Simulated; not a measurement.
ZrO₂: pressure against volume

ZrO₂, I4_1/amd, a = 4.031 Å, c = 10.760 Å. This isn't the usual stable structure of the compound. The program: PBE, PAW, 420 eV, Γ-centred 8×8×8 mesh on 6 atoms, Gaussian smearing 0.02 eV; no spin polarisation. Shape and atoms are relaxed at each volume; pressure is positive in compression.

| V (Å³/atom) | P (GPa) |
| --- | --- |
| 12.823 | ? |
| 13.260 | 18.89 |
| 13.698 | 11.82 |
| 14.135 | 5.50 |
| 14.572 | 0.00 |
| 15.009 | -4.77 |
| 15.446 | -8.88 |
| 16.029 | -13.46 |

Take V0 = 14.572 Å³/atom, fit the third-order Birch–Murnaghan form to the other rows, and predict the missing pressure.

With the Eulerian strain f = ½[(V0/V)^(2/3) − 1] and y = P/[3f(1 + 2f)^(5/2)], the form is the line y = B0 + 1.5 B0 (B0′ − 4) f. Rows (f, y): 0.03246, 165.8; 0.02105, 168.8; 0.01025, 170.0; -0.00975, 171.3; -0.01904, 171.3; -0.03078, 170.9. Means f = 0.0006983, y = 169.68; Σ(Δf)² = 0.003004, ΣΔfΔy = -0.2254; the slope is their ratio. y = 169.7 − 75.03 f GPa, so B0 = 169.7 GPa and B0′ = 4 + 2 × (-75.03)/(3 × 169.7) = 3.71. At V = 12.823, f = 0.04449, y = 166.36 and P = 27.48 GPa. The run gave 26.74 GPa, so the fit is 0.74 GPa too high, 1.8 % of the span of the series, against an rms of 0.08 GPa on the fitted rows. The row lies outside the fitted range. The points of y bend away from a line: a fourth-order term fitted to them gives P = 26.89 GPa at this row's volume (the line 27.48, the run 26.74).

Wall times with 6 atoms in the input, where recorded: PBE fixed-volume relaxation (7 runs), 37 to 70 s each; PBE cell relaxation, 62 s. They ran on one thread of Arm Neoverse V1. Launch command: `dft run input.yaml --threads 1 --pin off --max-ram 2560MiB --backend cpu --events-out ev --progress --plain --runs-dir out`. The times give a sense of scale, and aren't a controlled comparison. The hosts were shared, and the program was a development build.
